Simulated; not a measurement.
**Band structure of LaP**

```
La P
1.0
     0.00000    3.03325    3.03325
     3.03325    0.00000    3.03325
     3.03325    3.03325    0.00000
La P
1 1
Cartesian
  0.0000 0.0000 0.0000
  3.0333 3.0333 3.0333
```

Atom numbers follow the list: La1, P2.

The conventional cell has a = 6.067 Å, b = 6.067 Å, c = 6.067 Å, α = 90.00°, β = 90.00°, γ = 90.00°. La (atom 1) has 6 P at 3.03 Å as nearest neighbours. Around P (atom 2) lie 6 La at 3.03 Å.

The cell is the one relaxed in the Materials Project (mp-2384), not relaxed further here; entries there can be hypothetical.

No spin–orbit coupling, which matters for the heavy atoms here.

Theory: DFT, r2SCAN, all-electron LAPW, scalar-relativistic.

The runs use a Γ-centred 12×12×12 k mesh, Fermi–Dirac smearing of 0.05 eV, basis error target 1 meV/atom, no spin polarisation.

Points in fractions of the reciprocal vectors of this cell: Γ (0, 0, 0), X (0.5, 0, 0.5), U (0.625, 0.25, 0.625), K (0.375, 0.375, 0.75), L (0.5, 0.5, 0.5), W (0.5, 0.25, 0.75). The path joins them by straight lines in the order Γ–X–U–K–Γ–L–W–X; legs that retrace an earlier one aren't tabulated. Energies are in eV from the top of the valence band.

Question: Is there a gap, and where are the band edges?

Answer: 0.10 eV, indirect from Γ to X (0.5, 0, 0.5) (so small a gap may close at points that the mesh and path miss).

Question: List the levels between -20 and 2.5 eV at the symmetry points.

Answer: 
Γ: -16.06 (×3), -9.61, 0.00 (×3), 1.97 (×3)
X: -16.53, -16.25 (×2), -9.25, -1.06, -0.24 (×2), 0.10
U: -16.45, -16.41, -16.20, -8.88, -1.69, -1.13, -1.06, 1.57
K: -16.45, -16.41, -16.20, -8.88, -1.69, -1.13, -1.06, 1.57
L: -16.72, -16.11 (×2), -8.15, -3.13, -1.81 (×2)
W: -16.39 (×2), -16.30, -8.85, -1.80, -1.09 (×2), 2.47 (×2)

Kohn–Sham gaps of semilocal functionals usually fall short of measured ones.

Timing: the run behind this (2 atoms in its input) took 14 s of wall time on one thread (processor not recorded). The program was a development build.
